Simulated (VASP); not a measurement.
Wanted: the native input for a VASP 6.6.1 run.

- Task: relaxation of cell and atoms
- Functional: PBE
- Dispersion: D4
- Potentials or basis: VASP PAW PBE potentials, release 64 (Ta_pv, S)
- Cutoff: 600 eV
- k mesh: 9 × 9 × 8
- Occupations: fermi-dirac, width 0.05 eV
- Spin: no spin polarisation
- Further INCAR settings: ALGO = Normal; EDIFF = 1e-07; IBRION = 2; EDIFFG = -0.02; NSW = 40; ISIF = 3

The structure of TaS lies in POSCAR:

```
TaS
1.0
    3.2808899246      0.0000000000      0.0000000000
   -1.6404449623      2.8413340218      0.0000000000
    0.0000000000      0.0000000000      3.3327070000
Ta S
1 1
Direct
    0.6666666667      0.3333333333      0.0000000000
    0.0000000000      0.0000000000      0.5000000000
```

The cell comes from a database or a generator and needn't be the stable form of this composition.

The input as run:

INCAR

```
SYSTEM = TaS
ALGO = Normal
EDIFF = 1E-7
EDIFFG = -0.02
ENCUT = 600
GGA = PE
IBRION = 2
ISIF = 3
ISMEAR = -1
IVDW = 13
LASPH = .True.
LCHARG = .False.
LREAL = .False.
LWAVE = .False.
NELM = 100
NSW = 40
PREC = Accurate
SIGMA = 0.05
```

KPOINTS

```
k-points
0
Gamma
  9 9 8
  0 0 0
```

Potentials or basis: VASP PAW PBE potentials, release 64 (Ta_pv, S).

Run with:

```sh
$ cat potpaw_PBE.64/Ta_pv/POTCAR potpaw_PBE.64/S/POTCAR > POTCAR
$ mpirun -np 1 vasp_std > vasp.out
```

Results of the run:

```json
{
  "Relaxed volume": "15.21 Å³/atom",
  "Relaxed cell": "a = 3.251 Å, b = 3.251 Å, c = 3.324 Å, α = 90.00°, β = 90.00°, γ = 120.00°",
  "Space group after relaxing (to 0.05 Å)": "P-6m2 (No. 187)",
  "Energy gained by relaxing": "4.3 meV/atom",
  "Ionic steps": "6",
  "Pressure after relaxing": "0.1 GPa",
  "Band gap on the k mesh": "none (metal or under the smearing width)",
  "Dispersion energy per atom": "-0.400 eV"
}
```

Caveat: pairwise dispersion overbinds metals, which lowers pressure and volume.

Wall time 99 s on 1 thread of Intel(R) Xeon(R) Platinum 8488C (Sapphire Rapids), on a shared host, peak memory 0.19 GiB.
